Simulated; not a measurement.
**Li₃Sb: consecutive steps of a trajectory**

The calculation used DFT PBE, scalar-relativistic, plane waves, PAW. Settings: plane waves to 420 eV, k-mesh 2×2×2 (shifted by 0.5, 0.5, 0.5 steps), Fermi–Dirac smearing 0.02 eV. The mesh is coarse. No spin polarisation.

16 atoms, starting at 1.00 times the perfect crystal's volume (space group Fm-3m, the cell as given, not relaxed at this level); Nosé–Hoover thermostat at 200 K, fixed cell; 70 steps of 3 fs. The run is short and not equilibrated. The time step is on the long side.

Positions in Å, velocities in 0.01 Å/fs, forces in eV/Å; dE is the potential energy from the first frame shown.

```xyz
16
Lattice="6.5590 0.0000 0.0000 0.0000 -6.5590 0.0000 0.0000 0.0000 -6.5590" Properties=species:S:1:pos:R:3:v100:R:3:forces:R:3 pbc="T T T" time_fs=69.00 dE_eV=0.0000 T_K=76
Li    3.2978   -0.0131    0.1482   -0.4691   -0.4428   -0.7006    0.0203   -0.1284   -0.0879
Li   -0.0259   -3.3716    0.0214    0.2011    0.1989   -0.6796    0.1141   -0.0998    0.0208
Li    0.1753    0.0241   -3.2689   -0.1091   -0.0660    0.3124   -0.1387    0.1195    0.0913
Li    3.4111   -3.3754   -3.1469   -0.2621    0.4797    0.0727   -0.0675    0.2325   -0.0478
Li    1.5967   -1.6091   -1.6574    0.4403    0.3373   -0.3996    0.2079   -0.1084    0.0488
Li    4.8625   -4.9367   -1.5506   -0.2801   -0.0206    0.3342    0.0926   -0.1592   -0.1183
Li    5.0322   -1.7041   -4.8333   -0.1175   -0.0099    0.2551   -0.1975    0.1790   -0.0887
Li    1.6599   -4.8613   -4.9284   -0.3134   -0.0385   -0.2335    0.0375   -0.0629    0.0390
Li    4.9006   -4.9499   -4.7994   -0.2793   -0.2859    0.1876    0.0597   -0.0207   -0.2371
Li    1.6240   -1.6726   -4.8854    0.0198    0.2173   -0.1231    0.0396   -0.0296   -0.0326
Li    1.8018   -4.8817   -1.5957    0.2622   -0.0100   -0.2136   -0.2995   -0.1403   -0.0444
Li    5.1655   -1.7279   -1.4630    0.6268   -0.2674    0.2278   -0.5556    0.1965   -0.3873
Sb   -0.0292   -3.3494   -3.1959   -0.0265   -0.0923    0.0722    0.2161    0.0225   -0.1887
Sb    3.2546   -0.0029   -3.2632   -0.0436    0.0041   -0.0326    0.1430   -0.1045   -0.0896
Sb    3.2763   -3.2182   -0.0516    0.0546    0.0444    0.0076    0.1732   -0.0357    0.4305
Sb    0.0171    0.0278   -0.0960    0.0316    0.0385    0.0075    0.1546    0.1397    0.6920
16
Lattice="6.5590 0.0000 0.0000 0.0000 -6.5590 0.0000 0.0000 0.0000 -6.5590" Properties=species:S:1:pos:R:3:v100:R:3:forces:R:3 pbc="T T T" time_fs=72.00 dE_eV=0.0080 T_K=73
Li    3.2838   -0.0272    0.1265   -0.4621   -0.4990   -0.7400    0.0356   -0.1185   -0.0665
Li   -0.0191   -3.3662    0.0010    0.2520    0.1565   -0.6720    0.1194   -0.1124    0.0481
Li    0.1711    0.0229   -3.2589   -0.1685   -0.0152    0.3520   -0.1395    0.1260    0.0823
Li    3.4027   -3.3595   -3.1451   -0.2900    0.5782    0.0524   -0.0530    0.2145   -0.0524
Li    1.6113   -1.5996   -1.6691    0.5234    0.2898   -0.3780    0.1673   -0.1343    0.0733
Li    4.8547   -4.9384   -1.5413   -0.2416   -0.0857    0.2829    0.1048   -0.1504   -0.1426
Li    5.0274   -1.7033   -4.8261   -0.1977    0.0634    0.2165   -0.1797    0.1713   -0.1078
Li    1.6507   -4.8628   -4.9352   -0.2976   -0.0646   -0.2172    0.0531   -0.0595    0.0500
Li    4.8926   -4.9587   -4.7952   -0.2538   -0.2918    0.0867    0.0754    0.0066   -0.2532
Li    1.6249   -1.6663   -4.8893    0.0332    0.2038   -0.1365    0.0231   -0.0450   -0.0258
Li    1.8078   -4.8828   -1.6024    0.1366   -0.0663   -0.2318   -0.3125   -0.1278   -0.0321
Li    5.1809   -1.7348   -1.4586    0.3937   -0.1854    0.0664   -0.5865    0.2078   -0.3938
Sb   -0.0300   -3.3522   -3.1937   -0.0216   -0.0927    0.0684    0.2233    0.0260   -0.1906
Sb    3.2534   -0.0028   -3.2642   -0.0406    0.0016   -0.0350    0.1482   -0.1075   -0.0888
Sb    3.2780   -3.2169   -0.0512    0.0590    0.0441    0.0179    0.1561   -0.0264    0.4247
Sb    0.0181    0.0290   -0.0955    0.0358    0.0421    0.0239    0.1649    0.1295    0.6753
16
Lattice="6.5590 0.0000 0.0000 0.0000 -6.5590 0.0000 0.0000 0.0000 -6.5590" Properties=species:S:1:pos:R:3:v100:R:3:forces:R:3 pbc="T T T" time_fs=75.00 dE_eV=0.0073 T_K=75
Li    3.2701   -0.0430    0.1038   -0.4491   -0.5510   -0.7712    0.0496   -0.1046   -0.0451
Li   -0.0108   -3.3622   -0.0190    0.3047    0.1100   -0.6543    0.1194   -0.1170    0.0699
Li    0.1651    0.0232   -3.2477   -0.2284    0.0377    0.3879   -0.1376    0.1275    0.0712
Li    3.3937   -3.3407   -3.1438   -0.3121    0.6688    0.0301   -0.0379    0.1887   -0.0569
Li    1.6281   -1.5917   -1.6801    0.5879    0.2315   -0.3464    0.1139   -0.1582    0.0965
Li    4.8481   -4.9419   -1.5336   -0.1986   -0.1461    0.2217    0.1123   -0.1339   -0.1632
Li    5.0203   -1.7003   -4.8203   -0.2697    0.1328    0.1700   -0.1535    0.1568   -0.1250
Li    1.6420   -4.8651   -4.9414   -0.2754   -0.0890   -0.1964    0.0677   -0.0540    0.0600
Li    4.8854   -4.9674   -4.7942   -0.2221   -0.2860   -0.0204    0.0884    0.0356   -0.2622
Li    1.6260   -1.6604   -4.8936    0.0391    0.1843   -0.1470    0.0035   -0.0586   -0.0173
Li    1.8100   -4.8856   -1.6096    0.0068   -0.1165   -0.2447   -0.3134   -0.1085   -0.0181
Li    5.1891   -1.7390   -1.4590    0.1497   -0.0981   -0.0968   -0.5973    0.2178   -0.3878
Sb   -0.0305   -3.3550   -3.1918   -0.0164   -0.0929    0.0645    0.2259    0.0334   -0.1969
Sb    3.2522   -0.0028   -3.2653   -0.0374   -0.0009   -0.0375    0.1538   -0.1092   -0.0893
Sb    3.2798   -3.2156   -0.0505    0.0631    0.0440    0.0281    0.1357   -0.0247    0.4138
Sb    0.0192    0.0303   -0.0945    0.0401    0.0454    0.0400    0.1695    0.1089    0.6503
16
Lattice="6.5590 0.0000 0.0000 0.0000 -6.5590 0.0000 0.0000 0.0000 -6.5590" Properties=species:S:1:pos:R:3:v100:R:3:forces:R:3 pbc="T T T" time_fs=78.00 dE_eV=-0.0017 T_K=81
Li    3.2569   -0.0603    0.0802   -0.4306   -0.5971   -0.7940    0.0622   -0.0867   -0.0237
Li   -0.0008   -3.3596   -0.0383    0.3567    0.0630   -0.6289    0.1130   -0.1130    0.0855
Li    0.1574    0.0251   -3.2356   -0.2875    0.0909    0.4192   -0.1328    0.1239    0.0582
Li    3.3840   -3.3194   -3.1432   -0.3282    0.7483    0.0056   -0.0228    0.1554   -0.0612
Li    1.6466   -1.5857   -1.6899    0.6285    0.1633   -0.3054    0.0494   -0.1792    0.1173
Li    4.8428   -4.9471   -1.5280   -0.1532   -0.1990    0.1523    0.1148   -0.1104   -0.1792
Li    5.0112   -1.6953   -4.8159   -0.3300    0.1958    0.1163   -0.1203    0.1366   -0.1401
Li    1.6341   -4.8682   -4.9469   -0.2472   -0.1111   -0.1715    0.0810   -0.0467    0.0688
Li    4.8792   -4.9758   -4.7964   -0.1855   -0.2680   -0.1310    0.0981    0.0649   -0.2641
Li    1.6272   -1.6552   -4.8981    0.0365    0.1593   -0.1537   -0.0181   -0.0699   -0.0073
Li    1.8082   -4.8898   -1.6171   -0.1221   -0.1581   -0.2518   -0.3020   -0.0839   -0.0030
Li    5.1899   -1.7406   -1.4644   -0.0971   -0.0063   -0.2567   -0.5875    0.2252   -0.3695
Sb   -0.0309   -3.3578   -3.1899   -0.0112   -0.0930    0.0603    0.2239    0.0447   -0.2072
Sb    3.2511   -0.0028   -3.2665   -0.0341   -0.0035   -0.0401    0.1599   -0.1095   -0.0908
Sb    3.2817   -3.2143   -0.0495    0.0668    0.0438    0.0381    0.1127   -0.0304    0.3983
Sb    0.0205    0.0317   -0.0931    0.0446    0.0481    0.0556    0.1683    0.0789    0.6179
16
Lattice="6.5590 0.0000 0.0000 0.0000 -6.5590 0.0000 0.0000 0.0000 -6.5590" Properties=species:S:1:pos:R:3:v100:R:3:forces:R:3 pbc="T T T" time_fs=81.00 dE_eV=-0.0175 T_K=91
Li    3.2443   -0.0788    0.0561   -0.4070   -0.6355   -0.8082    0.0732   -0.0646   -0.0020
Li    0.0106   -3.3584   -0.0567    0.4053    0.0189   -0.5981    0.0997   -0.1007    0.0947
Li    0.1479    0.0287   -3.2226   -0.3449    0.1421    0.4451   -0.1253    0.1157    0.0432
Li    3.3740   -3.2958   -3.1435   -0.3384    0.8134   -0.0210   -0.0083    0.1154   -0.0659
Li    1.6658   -1.5819   -1.6984    0.6410    0.0864   -0.2560   -0.0232   -0.1962    0.1344
Li    4.8389   -4.9538   -1.5245   -0.1073   -0.2413    0.0767    0.1123   -0.0808   -0.1897
Li    5.0005   -1.6886   -4.8133   -0.3760    0.2501    0.0562   -0.0813    0.1119   -0.1527
Li    1.6272   -4.8718   -4.9517   -0.2135   -0.1301   -0.1431    0.0929   -0.0380    0.0762
Li    4.8742   -4.9835   -4.8020   -0.1451   -0.2380   -0.2421    0.1041    0.0928   -0.2588
Li    1.6282   -1.6508   -4.9028    0.0246    0.1299   -0.1561   -0.0405   -0.0786    0.0040
Li    1.8026   -4.8951   -1.6247   -0.2453   -0.1892   -0.2527   -0.2786   -0.0559    0.0124
Li    5.1833   -1.7394   -1.4744   -0.3383    0.0888   -0.4083   -0.5575    0.2285   -0.3398
Sb   -0.0312   -3.3606   -3.1881   -0.0061   -0.0928    0.0559    0.2173    0.0598   -0.2207
Sb    3.2501   -0.0030   -3.2677   -0.0306   -0.0062   -0.0427    0.1663   -0.1082   -0.0928
Sb    3.2838   -3.2130   -0.0482    0.0699    0.0434    0.0478    0.0877   -0.0425    0.3786
Sb    0.0219    0.0332   -0.0912    0.0490    0.0501    0.0706    0.1612    0.0412    0.5790
16
Lattice="6.5590 0.0000 0.0000 0.0000 -6.5590 0.0000 0.0000 0.0000 -6.5590" Properties=species:S:1:pos:R:3:v100:R:3:forces:R:3 pbc="T T T" time_fs=84.00 dE_eV=-0.0377 T_K=104
Li    3.2325   -0.0984    0.0317   -0.3790   -0.6643   -0.8136    0.0825   -0.0386    0.0200
Li    0.0235   -3.3585   -0.0741    0.4476   -0.0190   -0.5645    0.0797   -0.0811    0.0980
Li    0.1367    0.0337   -3.2089   -0.3992    0.1897    0.4648   -0.1151    0.1032    0.0264
Li    3.3637   -3.2706   -3.1445   -0.3429    0.8615   -0.0499    0.0050    0.0698   -0.0712
Li    1.6850   -1.5806   -1.7053    0.6224    0.0026   -0.2000   -0.1006   -0.2081    0.1465
Li    4.8363   -4.9616   -1.5234   -0.0629   -0.2706   -0.0029    0.1049   -0.0462   -0.1940
Li    4.9886   -1.6803   -4.8126   -0.4054    0.2941   -0.0093   -0.0386    0.0842   -0.1627
Li    1.6213   -4.8760   -4.9555   -0.1748   -0.1455   -0.1115    0.1031   -0.0283    0.0821
Li    4.8705   -4.9901   -4.8109   -0.1027   -0.1964   -0.3509    0.1062    0.1182   -0.2466
Li    1.6287   -1.6474   -4.9075    0.0032    0.0973   -0.1537   -0.0628   -0.0843    0.0159
Li    1.7935   -4.9012   -1.6323   -0.3577   -0.2086   -0.2472   -0.2441   -0.0265    0.0272
Li    5.1696   -1.7353   -1.4889   -0.5658    0.1852   -0.5472   -0.5089    0.2264   -0.3004
Sb   -0.0313   -3.3634   -3.1865   -0.0011   -0.0922    0.0511    0.2063    0.0786   -0.2366
Sb    3.2493   -0.0032   -3.2691   -0.0269   -0.0088   -0.0454    0.1721   -0.1056   -0.0948
Sb    3.2859   -3.2117   -0.0466    0.0725    0.0427    0.0571    0.0617   -0.0598    0.3554
Sb    0.0235    0.0347   -0.0889    0.0533    0.0512    0.0847    0.1486   -0.0019    0.5348
16
Lattice="6.5590 0.0000 0.0000 0.0000 -6.5590 0.0000 0.0000 0.0000 -6.5590" Properties=species:S:1:pos:R:3:v100:R:3:forces:R:3 pbc="T T T" time_fs=87.00 dE_eV=-0.0593 T_K=117
Li    3.2215   -0.1187    0.0073   -0.3472   -0.6818   -0.8099    0.0897   -0.0088    0.0423
Li    0.0375   -3.3596   -0.0906    0.4807   -0.0479   -0.5300    0.0536   -0.0560    0.0969
Li    0.1239    0.0400   -3.1947   -0.4494    0.2317    0.4772   -0.1027    0.0872    0.0075
Li    3.3534   -3.2442   -3.1465   -0.3422    0.8901   -0.0817    0.0170    0.0197   -0.0777
Li    1.7032   -1.5818   -1.7104    0.5708   -0.0858   -0.1395   -0.1790   -0.2137    0.1526
Li    4.8351   -4.9701   -1.5247   -0.0221   -0.2852   -0.0839    0.0932   -0.0083   -0.1918
Li    4.9762   -1.6709   -4.8139   -0.4168    0.3266   -0.0792    0.0061    0.0549   -0.1699
Li    1.6167   -4.8805   -4.9584   -0.1319   -0.1568   -0.0774    0.1113   -0.0179    0.0863
Li    4.8681   -4.9953   -4.8231   -0.0596   -0.1446   -0.4543    0.1045    0.1396   -0.2276
Li    1.6284   -1.6450   -4.9120   -0.0274    0.0625   -0.1463   -0.0836   -0.0870    0.0280
Li    1.7812   -4.9076   -1.6396   -0.4549   -0.2160   -0.2358   -0.1998    0.0023    0.0407
Li    5.1493   -1.7283   -1.5072   -0.7721    0.2804   -0.6696   -0.4439    0.2177   -0.2534
Sb   -0.0313   -3.3661   -3.1851    0.0037   -0.0911    0.0458    0.1908    0.1010   -0.2538
Sb    3.2485   -0.0035   -3.2705   -0.0230   -0.0114   -0.0482    0.1760   -0.1017   -0.0963
Sb    3.2882   -3.2104   -0.0448    0.0745    0.0415    0.0659    0.0356   -0.0809    0.3293
Sb    0.0251    0.0362   -0.0861    0.0573    0.0511    0.0978    0.1310   -0.0482    0.4868
```

Problem. What is the next frame?

Solution.
```xyz
16
Lattice="6.5590 0.0000 0.0000 0.0000 -6.5590 0.0000 0.0000 0.0000 -6.5590" Properties=species:S:1:pos:R:3:v100:R:3:forces:R:3 pbc="T T T" time_fs=90.00 dE_eV=-0.0793 T_K=130
Li    3.2116   -0.1393   -0.0169   -0.3125   -0.6864   -0.7965    0.0944    0.0241    0.0650
Li    0.0523   -3.3614   -0.1060    0.5021   -0.0660   -0.4962    0.0227   -0.0276    0.0930
Li    0.1097    0.0476   -3.1803   -0.4946    0.2670    0.4814   -0.0883    0.0683   -0.0134
Li    3.3432   -3.2172   -3.1494   -0.3369    0.8973   -0.1169    0.0271   -0.0333   -0.0856
Li    1.7193   -1.5857   -1.7137    0.4864   -0.1760   -0.0772   -0.2543   -0.2117    0.1518
Li    4.8350   -4.9787   -1.5284    0.0135   -0.2836   -0.1635    0.0779    0.0313   -0.1830
Li    4.9636   -1.6607   -4.8173   -0.4097    0.3472   -0.1522    0.0505    0.0257   -0.1742
Li    1.6134   -4.8854   -4.9602   -0.0854   -0.1639   -0.0416    0.1172   -0.0073    0.0887
Li    4.8669   -4.9988   -4.8382   -0.0176   -0.0842   -0.5496    0.0991    0.1562   -0.2022
Li    1.6271   -1.6437   -4.9162   -0.0666    0.0268   -0.1337   -0.1018   -0.0865    0.0398
Li    1.7662   -4.9141   -1.6464   -0.5328   -0.2120   -0.2190   -0.1472    0.0285    0.0523
Li    5.1233   -1.7185   -1.5290   -0.9504    0.3716   -0.7725   -0.3648    0.2018   -0.2012
Sb   -0.0311   -3.3688   -3.1838    0.0080   -0.0894    0.0400    0.1713    0.1265   -0.2714
Sb    3.2479   -0.0039   -3.2719   -0.0191   -0.0139   -0.0511    0.1767   -0.0971   -0.0968
Sb    3.2904   -3.2092   -0.0427    0.0759    0.0397    0.0742    0.0102   -0.1039    0.3010
Sb    0.0269    0.0378   -0.0830    0.0608    0.0500    0.1100    0.1092   -0.0949    0.4361
```

Wall-clock times with 16 atoms in the input: PBE single point, 2.2 s; PBE dynamics run, 99 s. They ran on 4 threads (processor not recorded). Launch command: `dft run input.yaml --threads 4 --pin off --max-ram 5120MiB --backend cpu --events-out ev --progress --plain --runs-dir out`. The times give a sense of scale, and aren't a controlled comparison. The program was a development build.
